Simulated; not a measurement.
## Ideal shear of a crystal plane in Ti₃Al₅

These are results of DFT PBEsol, scalar-relativistic, plane waves, PAW, not measurements. Cutoff 420 eV, Γ-centred 10×10×3 k-points, Gaussian smearing of 0.15 eV. No spin polarisation. Energies are free energies at this smearing, counted from the undisturbed cell; pressure is positive in compression.

The starting cell (relaxed at this level; it needn't be the usual structure):

```yaml
crystal:
  lattice:
    - [-3.88330, 0.00000, 0.00000]
    - [0.00000, -3.88330, 0.00000]
    - [0.00000, 0.00000, 16.59377]
  atoms:
    - { symbol: Ti, position: [0.00000, 0.00000, 0.18690] }
    - { symbol: Ti, position: [0.00000, 0.00000, 0.68690] }
    - { symbol: Ti, position: [0.50000, 0.50000, 0.43690] }
    - { symbol: Ti, position: [0.50000, 0.50000, 0.93690] }
    - { symbol: Ti, position: [0.50000, 0.50000, 0.18690] }
    - { symbol: Ti, position: [0.50000, 0.50000, 0.68690] }
    - { symbol: Al, position: [0.00000, 0.50000, 0.06308] }
    - { symbol: Al, position: [0.00000, 0.50000, 0.56308] }
    - { symbol: Al, position: [0.00000, 0.50000, 0.31072] }
    - { symbol: Al, position: [0.00000, 0.50000, 0.81072] }
    - { symbol: Al, position: [0.50000, 0.00000, 0.06308] }
    - { symbol: Al, position: [0.50000, 0.00000, 0.56308] }
    - { symbol: Al, position: [0.50000, 0.00000, 0.31072] }
    - { symbol: Al, position: [0.50000, 0.00000, 0.81072] }
    - { symbol: Al, position: [0.00000, 0.00000, 0.43690] }
    - { symbol: Al, position: [0.00000, 0.00000, 0.93690] }
```

The cut lies on the cell's a–b face, a (0 0 1) plane (indices in the standard cell, whose axes needn't be the Cartesian ones shown) of area 15.08 Å², between layers 2.09 Å apart. Vector c is tilted by f times 1·a + 0·b (length 3.883 Å) with the atoms' Cartesian places fixed: one unrelaxed fault a cell. The traction is dγ/du, the slope of γ against the slip u in Å. Some rows repeat others by symmetry and weren't run.

| f | γ (mJ/m²) | traction (GPa) |
| --- | --- | --- |
| 0.0000 | 0 | 0.0 |
| 0.1000 | 300 | 15.6 |
| 0.2000 | 1213 | 31.0 |
| 0.3000 | 2618 | 39.3 |
| 0.4000 | 4024 | 29.4 |
| 0.5000 | 4639 | 0.0 |
| 0.6000 | 4024 | -29.4 |
| 0.8000 | 1213 | -31.0 |

Question: Read off the first barrier and the stress needed to climb it, and compare with Frenkel's sinusoid.

Answer: The first sampled maximum lies at f = 0.500, a slip of 1.94 Å, with γ ≈ 4639 mJ/m², which stands in for the unstable fault energy γ_us, and the steepest sampled slope before it is 39.3 GPa. A sinusoid γ = γ_us sin²(πu/λ) with its maximum there has λ = 3.88 Å and a largest slope πγ_us/λ = 37.5 GPa (1 mJ/m² per Å = 0.01 GPa).

Question: Is there a metastable fault on this line?

Answer: Apart from points where γ returns to about zero, no local minimum shows among the samples, so at this sampling the line offers no fault for a dislocation to split on; a fault can still lie off the line.

The cut is rigid; relaxing the faces lowers these energies and usually the stresses.

In a metal these slopes depend on the k mesh and the smearing.

Cost: 6 runs of about 11 core-minutes in all, on Arm Neoverse V2 (shared hosts).